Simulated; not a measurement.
Input and command of a plane-wave DFT calculation:

```yaml
crystal:
  lattice:
    - [3.8417188846, 0.0, 0.0]
    - [-1.9208594423, 3.3270261483, 0.0]
    - [0.0, 0.0, 6.33293273]
  atoms:
    - { symbol: Ga, position: [0.6276216442, 0.3333333333, 0.4526830726] }
    - { symbol: Ga, position: [0.3333333333, 0.6666666667, 5.449e-05] }
    - { symbol: P, position: [0.6666666667, 0.3333333333, 0.87394551] }
    - { symbol: P, position: [0.3333333333, 0.6666666667, 0.37394551] }
basis:
  ecutwfc: 420
kpoints:
  mp_grid: { grid: [3, 3, 2] }
hamiltonian:
  xc: pbesol
scf:
  occupations: { method: gaussian, width: 0.05 }
output:
  forces: true
  stress: true
  eigenvalues: true
```

```bash
dft run input.yaml --threads 1 --pin off --max-ram 2560MiB --backend cpu --events-out ev --progress --plain --runs-dir out
```

Processor: Intel(R) Xeon(R) Processor @ 2.50GHz (Skylake/Cascade Lake), 1 thread, on a host shared with other jobs.

Question: How long does it run, and how much memory does it take?

Answer: About 4.2 s on 1 thread of Intel(R) Xeon(R) Processor @ 2.50GHz (Skylake/Cascade Lake), on a shared host, peak memory 0.32 GiB. It solves 22 bands at 10 k points (the mesh reduced by the symmetry that the task leaves, which can be less than the crystal's) with about 1581 plane waves, in 7 SCF iterations.
